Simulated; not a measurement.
Input file:

```yaml
crystal:
  lattice:
    - [6.0566918785, 0.0, 0.0]
    - [0.0, 6.0566918785, 0.0]
    - [0.0, 0.0, 6.0566918785]
  atoms:
    - { symbol: Ni, position: [0.0, 0.0, 0.0] }
    - { symbol: Ni, position: [0.5, 0.0, 0.5] }
    - { symbol: Ni, position: [0.5, 0.5, 0.0] }
    - { symbol: Ni, position: [0.0, 0.5, 0.5] }
    - { symbol: Se, position: [0.3785974676, 0.3785974676, 0.3785974676] }
    - { symbol: Se, position: [0.1214025324, 0.6214025324, 0.8785974676] }
    - { symbol: Se, position: [0.8785974676, 0.1214025324, 0.6214025324] }
    - { symbol: Se, position: [0.6214025324, 0.8785974676, 0.1214025324] }
    - { symbol: Se, position: [0.6214025324, 0.6214025324, 0.6214025324] }
    - { symbol: Se, position: [0.8785974676, 0.3785974676, 0.1214025324] }
    - { symbol: Se, position: [0.1214025324, 0.8785974676, 0.3785974676] }
    - { symbol: Se, position: [0.3785974676, 0.1214025324, 0.8785974676] }
basis:
  ecutwfc: 420
kpoints:
  mp_grid: { grid: [6, 6, 6] }
hamiltonian:
  xc: pbe
scf:
  occupations: { method: gaussian, width: 0.1 }
output:
  forces: true
  stress: true
  eigenvalues: true
relax:
  adjacent_minimum: "off"
  f_tol: 0.01
  max_steps: 30
```

Run as
```bash
dft run input.yaml --threads 2 --pin off --max-ram 5120MiB --backend cpu --events-out ev --progress --plain --runs-dir out
```

These are results of DFT PBE, scalar-relativistic, plane waves, PAW, not measurements.

Abridged output:

```
Warning: output.stress: scf.convergence.dr2_threshold = 1e-7 eV (the SCF's general default) is looser than the 1.2e-9 eV advised for a printed stress (1e-10 eV for each atom of the cell: 12). ...
Pseudopotentials: kind: paw
Pseudopotential: Ni, paw, valence charge 18, recommended cutoff 420 eV (normal)
Pseudopotential: Se, paw, valence charge 16, recommended cutoff 420 eV (normal)
Functional definition: PBE
Crystal: 12 atoms, lattice volume = 222.181 Å³
Basis set: ecut = 420 eV, 4385 PW (Γ), exchange–correlation on 90×90×90 points (8 copies of the dense FFT grid, shifted against one another)
Bands: 120, of which v1, the nominal top of the filled ones, is band 100 counted from 1 (99 counted from 0)
Symmetry: 24 space group operations
Space group: Pa-3 (ITA 205), of the structure as read, at distance tolerance 6.1e-5 Å
k-points: 24 of 216
Initial density: superposition of atomic densities (neutral atoms: chi_scale 0, normalization atom), corrected by the library's trained network
Initial wavefunctions: pseudopotential atomic-orbital guess
Functional: x = pbe(κ = 0.804, μ = 0.21951497), c = pbe(β = 0.06672455)
SCF iter   1: F=—  HF=-67114.122678 eV  |F-HF|=—  |Δ(HF+E_count)|=         —  Δρ=2.02e-3  dr2=4.19e-3  ethr=1.77e-3  ⟨swp⟩=5.1  Hψ=9578  notcnv=0  defer=75
SCF iter   2: F=—  HF=-67114.124818 eV  |F-HF|=—  |Δ(HF+E_count)|=   2.14e-3  Δρ=9.98e-4  dr2=1.05e-3  ethr=2.09e-6  ⟨swp⟩=2.0  Hψ=5156  notcnv=0  defer=111
SCF iter   3: F=—  HF=-67114.125346 eV  |F-HF|=—  |Δ(HF+E_count)|=   5.28e-4  Δρ=2.03e-4  dr2=6.69e-5  ethr=5.24e-7  ⟨swp⟩=2.0  Hψ=3604  notcnv=0  defer=111
SCF iter   4: F=—  HF=-67114.125373 eV  |F-HF|=—  |Δ(HF+E_count)|=   2.69e-5  Δρ=7.12e-5  dr2=1.30e-5  ethr=3.34e-8  ⟨swp⟩=2.0  Hψ=3528  notcnv=0  defer=111
SCF iter   5: F=-67114.125373 eV  HF=-67114.125374 eV  |F-HF|=8.11e-7  |Δ(HF+E_count)|=   1.01e-6  Δρ=3.30e-5  dr2=1.91e-6  ethr=6.52e-9  ⟨swp⟩=2.0  Hψ=3653  notcnv=0  defer=111
SCF iter   6: F=-67114.125374 eV  HF=-67114.125374 eV  |F-HF|=1.27e-8  |Δ(HF+E_count)|=   1.81e-7  Δρ=1.17e-5  dr2=2.79e-7  ethr=9.54e-10  ⟨swp⟩=8.0  Hψ=13148  notcnv=0
SCF 1 converged in 6 iterations: F = -67114.125374 eV  dr2 = 2.79e-7
relax step   1: F+E_penalty+E_count = -67114.12537412 eV  Δ(F+E_penalty+E_count) = +0.000e0 eV  max|allowed force component| = 6.203e-2 eV/Å  Δτ_max = 0.0000 Å  (6 SCF iters, dr2 threshold 2.50e-6 eV, accepted)
Initial density: handed on by an earlier stage of this run
Initial wavefunctions: those handed on with the density
SCF iter   1: F=—  HF=-67114.132729 eV  |F-HF|=—  |Δ(HF+E_count)|=         —  Δρ=1.80e-3  dr2=5.90e-3  ethr=3.08e-6  ⟨swp⟩=1.1  Hψ=6924  notcnv=0  defer=288
SCF iter   2: F=—  HF=-67114.132268 eV  |F-HF|=—  |Δ(HF+E_count)|=   4.60e-4  Δρ=7.32e-4  dr2=1.24e-3  ethr=2.95e-6  ⟨swp⟩=1.0  Hψ=2592  notcnv=0  defer=288
SCF iter   3: F=—  HF=-67114.132107 eV  |F-HF|=—  |Δ(HF+E_count)|=   1.62e-4  Δρ=1.98e-4  dr2=1.18e-4  ethr=6.20e-7  ⟨swp⟩=1.1  Hψ=2602  notcnv=0  defer=288
SCF iter   4: F=—  HF=-67114.132027 eV  |F-HF|=—  |Δ(HF+E_count)|=   7.97e-5  Δρ=5.84e-5  dr2=5.26e-6  ethr=5.92e-8  ⟨swp⟩=2.0  Hψ=3502  notcnv=0  defer=288
SCF iter   5: F=—  HF=-67114.132028 eV  |F-HF|=—  |Δ(HF+E_count)|=   9.48e-7  Δρ=1.37e-5  dr2=5.23e-7  ethr=2.63e-9  ⟨swp⟩=2.0  Hψ=4431  notcnv=0  defer=288
SCF iter   6: F=-67114.132028 eV  HF=-67114.132028 eV  |F-HF|=2.70e-8  |Δ(HF+E_count)|=   3.04e-7  Δρ=7.70e-6  dr2=1.47e-7  ethr=1.20e-10  ⟨swp⟩=10.2  Hψ=12247  notcnv=0
SCF 2 converged in 6 iterations: F = -67114.132028 eV  dr2 = 1.47e-7
relax step   2: F+E_penalty+E_count = -67114.13202769 eV  Δ(F+E_penalty+E_count) = -6.654e-3 eV  max|allowed force component| = 4.138e-2 eV/Å  Δτ_max = 0.0092 Å  (6 SCF iters, dr2 threshold 2.41e-7 eV, accepted)
SCF iter   1: F=—  HF=-67114.137568 eV  |F-HF|=—  |Δ(HF+E_count)|=         —  Δρ=3.21e-3  dr2=1.84e-2  ethr=1.12e-4  ⟨swp⟩=2.0  Hψ=4745  notcnv=0  defer=288
SCF iter   2: F=—  HF=-67114.136137 eV  |F-HF|=—  |Δ(HF+E_count)|=   1.43e-3  Δρ=1.27e-3  dr2=3.59e-3  ethr=9.18e-6  ⟨swp⟩=1.0  Hψ=3312  notcnv=0  defer=288
SCF iter   3: F=—  HF=-67114.135658 eV  |F-HF|=—  |Δ(HF+E_count)|=   4.79e-4  Δρ=3.92e-4  dr2=4.36e-4  ethr=1.80e-6  ⟨swp⟩=1.1  Hψ=2602  notcnv=0  defer=288
SCF iter   4: F=—  HF=-67114.135633 eV  |F-HF|=—  |Δ(HF+E_count)|=   2.50e-5  Δρ=1.02e-4  dr2=1.83e-5  ethr=2.18e-7  ⟨swp⟩=2.0  Hψ=3399  notcnv=0  defer=288
SCF iter   5: F=—  HF=-67114.135564 eV  |F-HF|=—  |Δ(HF+E_count)|=   6.85e-5  Δρ=2.43e-5  dr2=1.53e-6  ethr=9.17e-9  ⟨swp⟩=2.0  Hψ=4399  notcnv=0  defer=288
SCF iter   6: F=—  HF=-67114.135564 eV  |F-HF|=—  |Δ(HF+E_count)|=   5.23e-7  Δρ=1.25e-5  dr2=3.77e-7  ethr=7.63e-10  ⟨swp⟩=2.0  Hψ=4615  notcnv=0  defer=288
SCF iter   7: F=-67114.135564 eV  HF=-67114.135564 eV  |F-HF|=1.36e-8  |Δ(HF+E_count)|=   1.49e-7  Δρ=4.46e-6  dr2=3.73e-8  ethr=5.35e-11  ⟨swp⟩=10.1  Hψ=12730  notcnv=0
SCF 3 converged in 7 iterations: F = -67114.135564 eV  dr2 = 3.73e-8
relax step   3: F+E_penalty+E_count = -67114.13556367 eV  Δ(F+E_penalty+E_count) = -3.536e-3 eV  max|allowed force component| = 1.823e-2 eV/Å  Δτ_max = 0.0180 Å  (7 SCF iters, dr2 threshold 1.07e-7 eV, accepted)
SCF iter   1: F=—  HF=-67114.136297 eV  |F-HF|=—  |Δ(HF+E_count)|=         —  Δρ=7.75e-4  dr2=1.05e-3  ethr=6.12e-6  ⟨swp⟩=2.0  Hψ=4739  notcnv=0  defer=288
SCF iter   2: F=—  HF=-67114.136222 eV  |F-HF|=—  |Δ(HF+E_count)|=   7.51e-5  Δρ=3.21e-4  dr2=2.21e-4  ethr=5.23e-7  ⟨swp⟩=1.0  Hψ=3312  notcnv=0  defer=288
SCF iter   3: F=—  HF=-67114.136192 eV  |F-HF|=—  |Δ(HF+E_count)|=   3.05e-5  Δρ=8.46e-5  dr2=2.03e-5  ethr=1.11e-7  ⟨swp⟩=1.2  Hψ=2618  notcnv=0  defer=288
SCF iter   4: F=—  HF=-67114.136125 eV  |F-HF|=—  |Δ(HF+E_count)|=   6.63e-5  Δρ=2.44e-5  dr2=9.53e-7  ethr=1.02e-8  ⟨swp⟩=2.0  Hψ=3619  notcnv=0  defer=288
SCF iter   5: F=—  HF=-67114.136126 eV  |F-HF|=—  |Δ(HF+E_count)|=   1.54e-7  Δρ=6.00e-6  dr2=9.60e-8  ethr=4.76e-10  ⟨swp⟩=2.0  Hψ=4179  notcnv=0  defer=288
SCF iter   6: F=-67114.136125 eV  HF=-67114.136125 eV  |F-HF|=3.71e-9  |Δ(HF+E_count)|=   5.32e-8  Δρ=3.21e-6  dr2=2.57e-8  ethr=4.80e-11  ⟨swp⟩=9.0  Hψ=10903  notcnv=0
SCF 4 converged in 6 iterations: F = -67114.136125 eV  dr2 = 2.57e-8
relax step   4: F+E_penalty+E_count = -67114.13612549 eV  Δ(F+E_penalty+E_count) = -5.618e-4 eV  max|allowed force component| = 3.180e-4 eV/Å  Δτ_max = 0.0046 Å  (6 SCF iters, accepted)
SCF converged after 6 iterations
Free energy (F): -67114.136125 eV
Harris-Foulkes:  -67114.136125 eV  (|F-HF|=3.71e-9)
Internal energy: -67114.093911 eV  (E = F + TS)
E sigma→0 (E₀):  -67114.115018 eV
Entropy (-TS):   -0.042215 eV (-3.518 meV/atom)
Fermi energy:    11.775069 eV
--- Per-component energies (eV) ---
  E_band       = -4321.847428
  E_kinetic    = 2064.198853
  E_local      = -34434.183998  (includes V_loc(G=0)·N_el)
  E_nonlocal   = -2189.319185
  E_hartree    = 15924.021052
  E_xc         = -1164.330360
  E_vxc        = -1211.891901  (∫ρ·V_xc dr)
  E_paw        = -21835.806340  (= ΣΔE_a)
  E_vpaw       = -398.708529  (= ΣTr[D̂ρ^β])
  E_aug_tail   = -0.002509  (compensation charges beyond the density's cutoff)
  E_ewald      = -25478.671423
  E_smearing   = -0.042215  (= −TS)
--- Forces (eV/Å), atoms counted from 1 ---
  atom   1  Ni     0.00000000     0.00000000     0.00000000
  atom   2  Ni     0.00000000     0.00000000     0.00000000
  atom   3  Ni     0.00000000     0.00000000     0.00000000
  atom   4  Ni     0.00000000     0.00000000     0.00000000
  atom   5  Se     0.00031805     0.00031805     0.00031805
  atom   6  Se    -0.00031805    -0.00031805     0.00031805
  atom   7  Se     0.00031805    -0.00031805    -0.00031805
  atom   8  Se    -0.00031805     0.00031805    -0.00031805
  atom   9  Se    -0.00031805    -0.00031805    -0.00031805
  atom  10  Se     0.00031805     0.00031805    -0.00031805
  atom  11  Se    -0.00031805     0.00031805     0.00031805
  atom  12  Se     0.00031805    -0.00031805     0.00031805
--- Stress (GPa, compression-positive) ---
       -4.179835       0.000000       0.000000
        0.000000      -4.179835       0.000000
        0.000000       0.000000      -4.179835
  P = ⅓ Tr σ = -4.1798 GPa (-41.798 kbar)
--- Band table (eV; the first three rows and the last of 24) ---
  k-point 0: bands = ["-91.4808", "-91.4808", "-91.4808", "-91.4808", "-51.9138", "-51.9138", "-51.9138", "-51.9137", "-51.9137", "-51.9137", "-51.9137", "-51.9137", "-51.8464", "-51.8464", "-51.8464", "-51.8464", "-36.9692", "-36.9692", "-36.9692", "-36.9685", "-36.9232", "-36.9222", "-36.9222", "-36.9222", "-36.9143", "-36.9143", "-36.9143", "-36.9134", "-36.9134", "-36.9130", "-36.9130", "-36.9130", "-36.9004", "-36.9004", "-36.9003", "-36.9003", "-36.9003", "-36.8998", "-36.8998", "-36.8998", "-36.7982", "-36.7982", "-36.7982", "-36.7976", "-36.7976", "-36.7976", "-36.7972", "-36.7972", "-36.7968", "-36.7968", "-36.7968", "-36.7963", "-36.7963", "-36.7959", "-36.7959", "-36.7959", "-4.06 ...
  k-point 1: bands = ["-91.4808", "-91.4808", "-91.4808", "-91.4808", "-51.9138", "-51.9138", "-51.9138", "-51.9137", "-51.9137", "-51.9137", "-51.9137", "-51.9137", "-51.8464", "-51.8464", "-51.8464", "-51.8464", "-36.9692", "-36.9692", "-36.9692", "-36.9685", "-36.9232", "-36.9223", "-36.9222", "-36.9222", "-36.9142", "-36.9142", "-36.9142", "-36.9135", "-36.9134", "-36.9131", "-36.9131", "-36.9130", "-36.9004", "-36.9003", "-36.9003", "-36.9003", "-36.9003", "-36.8998", "-36.8998", "-36.8998", "-36.7982", "-36.7982", "-36.7981", "-36.7977", "-36.7977", "-36.7976", "-36.7973", "-36.7972", "-36.7967", "-36.7967", "-36.7967", "-36.7963", "-36.7962", "-36.7960", "-36.7960", "-36.7960", "-3.98 ...
  k-point 2: bands = ["-91.4808", "-91.4808", "-91.4808", "-91.4808", "-51.9137", "-51.9137", "-51.9137", "-51.9137", "-51.9137", "-51.9137", "-51.9137", "-51.9137", "-51.8464", "-51.8464", "-51.8464", "-51.8464", "-36.9692", "-36.9692", "-36.9690", "-36.9687", "-36.9230", "-36.9225", "-36.9222", "-36.9222", "-36.9141", "-36.9141", "-36.9141", "-36.9136", "-36.9133", "-36.9132", "-36.9132", "-36.9131", "-36.9003", "-36.9003", "-36.9002", "-36.9002", "-36.9002", "-36.8999", "-36.8999", "-36.8999", "-36.7981", "-36.7981", "-36.7980", "-36.7977", "-36.7977", "-36.7975", "-36.7975", "-36.7972", "-36.7967", "-36.7966", "-36.7966", "-36.7964", "-36.7962", "-36.7961", "-36.7961", "-36.7960", "-3.77 ...
  k-point 23: bands = ["-91.4808", "-91.4808", "-91.4808", "-91.4808", "-51.9138", "-51.9138", "-51.9138", "-51.9138", "-51.9137", "-51.9137", "-51.9137", "-51.9137", "-51.8464", "-51.8464", "-51.8464", "-51.8464", "-36.9689", "-36.9689", "-36.9689", "-36.9689", "-36.9226", "-36.9226", "-36.9226", "-36.9226", "-36.9142", "-36.9142", "-36.9142", "-36.9142", "-36.9130", "-36.9130", "-36.9130", "-36.9130", "-36.9003", "-36.9003", "-36.9003", "-36.9003", "-36.8999", "-36.8999", "-36.8999", "-36.8999", "-36.7978", "-36.7978", "-36.7978", "-36.7978", "-36.7974", "-36.7974", "-36.7974", "-36.7974", "-36.7969", "-36.7969", "-36.7969", "-36.7969", "-36.7961", "-36.7961", "-36.7961", "-36.7961", "-2.8 ...
--- Relaxed structure (4 steps of the walk, 4 accepted, 0 SCFs on fresh bases) ---
  F+E_penalty+E_count = -67114.13612549 eV   max|allowed force component| = 3.180e-4 eV/Å
  atoms:
    - { symbol: Ni, position: [0.0, 0.0, 0.0] }
    - { symbol: Ni, position: [0.5, 0.0, 0.5] }
    - { symbol: Ni, position: [0.5, 0.5, 0.0] }
    - { symbol: Ni, position: [0.0, 0.5, 0.5] }
    - { symbol: Se, position: [0.38074632, 0.38074632, 0.38074632] }
    - { symbol: Se, position: [0.11925367, 0.61925367, 0.88074632] }
    - { symbol: Se, position: [0.88074632, 0.11925367, 0.61925367] }
    - { symbol: Se, position: [0.61925367, 0.88074632, 0.11925367] }
    - { symbol: Se, position: [0.61925367, 0.61925367, 0.61925367] }
    - { symbol: Se, position: [0.88074632, 0.38074632, 0.11925367] }
    - { symbol: Se, position: [0.11925367, 0.88074632, 0.38074632] }
    - { symbol: Se, position: [0.38074632, 0.11925367, 0.88074632] }
```

The relaxation met its thresholds.

It took 86 s on 2 threads of Arm Neoverse V1 (shared host), peak memory 0.9 GiB.

Spin polarisation was left out, and a magnetic state may lie lower.